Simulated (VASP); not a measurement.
A run of VASP 6.6.1:

File INCAR:

```
SYSTEM = InHg
  PREC = Accurate
  ENCUT = 520
  EDIFF = 1E-6
  ISMEAR = 0
  SIGMA = 0.02
  LREAL = .FALSE.
  LASPH = .TRUE.
  NELM = 60
  ALGO = Normal
  ISIF = 2
  LWAVE = .FALSE.
  LCHARG = .FALSE.
  GGA = RP
```

The input KPOINTS:

```
Automatic mesh
0
G
  9 9 9
  0 0 0
```

Contents of POSCAR:

```
InHg
1.0
    1.7960000000      1.0369210835      4.3573333333
   -1.7960000000      1.0369210835      4.3573333333
    0.0000000000     -2.0738421669      4.3573333333
Hg In
1 1
Cartesian
    0.0000000000      0.0000000000      0.0000000000
    0.0000000000      0.0000000001      6.5359999999
```

Potentials or basis: VASP PAW PBE potentials, release 54 (Hg, In_d).

Run with:

```console
$ cat potpaw_PBE.54/Hg/POTCAR potpaw_PBE.54/In_d/POTCAR > POTCAR
$ mpirun -np 1 vasp_std > vasp.out
```

Hardware: 1 thread of Intel(R) Xeon(R) 6975P-C (Granite Rapids), on a shared host.

Question: Estimate the wall time of this run.

Answer: Run time: 63 s on 1 thread of Intel(R) Xeon(R) 6975P-C (Granite Rapids) (shared host), peak memory 0.24 GiB. Counts: scf iterations 13, k points 85.
